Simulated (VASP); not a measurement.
Input of a VASP 6.6.1 run:

The input INCAR:

```
PREC = Accurate ; ENCUT = 600
EDIFF = 1E-7 ; ISMEAR = 0
SIGMA = 0.03 ; LREAL = False
LASPH = True ; NELM = 80
ALGO = Normal ; ISIF = 4
LWAVE = False ; LCHARG = False
IBRION = 2 ; NSW = 40
EDIFFG = -0.01
```

KPOINTS

```
regular mesh
0
Gamma
  9 9 5
```

The input POSCAR:

```
InAs                                    
1.0
    4.2833587623      0.0000000000      0.0000000000
   -2.1416793812      3.7094975017      0.0000000000
    0.0000000000      0.0000000000      7.0410032062
  In              As            
     2     2
Direct
     0.6666666699999979    0.3333333300000021    0.5006085228552963
     0.3333333300000021    0.6666666699999979    0.0006085228552963
     0.6666666699999979    0.3333333300000021    0.8748914771446989
     0.3333333300000021    0.6666666699999979    0.3748914771446990
```

Potentials or basis: VASP PAW LDA potentials, release 64 (In_d, As).

The run is started by

```sh
$ cat potpaw_LDA.64/In_d/POTCAR potpaw_LDA.64/As/POTCAR > POTCAR
$ mpirun -np 1 vasp_std > vasp.out
```

Task: What does it give for the band gap on the k mesh?

Result: None (metal or under the smearing width).

Forces in eV/Å, atoms in the order of the input:
```
In   0.000  0.000 -0.004
In   0.000  0.000 -0.004
As   0.000  0.000  0.004
As   0.000  0.000  0.004
```

Caveat: the relaxation stopped at its first step, so nothing moved.

Timing: the LDA relaxation behind this (4 atoms in its input) took 3.5 min of wall time on one MPI rank of AMD EPYC 7R43 (Zen 3). The host was shared with other jobs.
